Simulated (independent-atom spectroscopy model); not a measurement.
# Na₃PS₃O: X-ray fluorescence

Material: Na₃PS₃O, density 2.164 g/cm³ (from a cell in the Crystallography Open Database). Simulated primary fluorescence of a thick homogeneous sample (Sherman equation, xraylib cascade cross sections); no secondary enhancement or detector response. Only a fixed set of main lines is modelled (Kα, Kβ; from Sc Lℓ, Lη, Lα, Lβ1-4,6,15, Lγ1-3; from Gd Mα and Mβ, which are rough), and Siegbahn partners within 80 eV are merged at their weighted mean. Lines under 1 keV or 0.3 % are left out.

Input settings:

```yaml
task: "xrf"
elements: ["Na", "P", "S", "O"]
counts: [3, 1, 3, 1]
density: 2.164   # g/cm^3
photon_energy: 17.479   # keV
incidence_angle: 60   # deg
take_off_angle: 40   # deg
```

Conditions: 17.479 keV photons, incidence 60°, take-off 40° from the surface.

```tsv
energy (keV)	assignment	relative intensity	depth (μm)
1.041	Na Kα1,2	2.7	1.7
2.010	P Kα1,2	21.9	3.9
2.136	P Kβ1,3	1.1	4.6
2.307	S Kα1,2	100.0	3.7
2.464	S Kβ1,3	7.3	4.4
```

The depth is the 1/e sampling depth of each line in this geometry.

Problem. How do the shares of the listed intensity compare with the atomic fractions?

Solution. S: 80.7 % of the intensity, 37.5 % of the atoms; P: 17.3 % of the intensity, 12.5 % of the atoms; Na: 2.0 % of the intensity, 37.5 % of the atoms. Excitation, fluorescence yield and absorption in the matrix differ from line to line. No peak is listed for O (not excited, outside the range or under the cut).
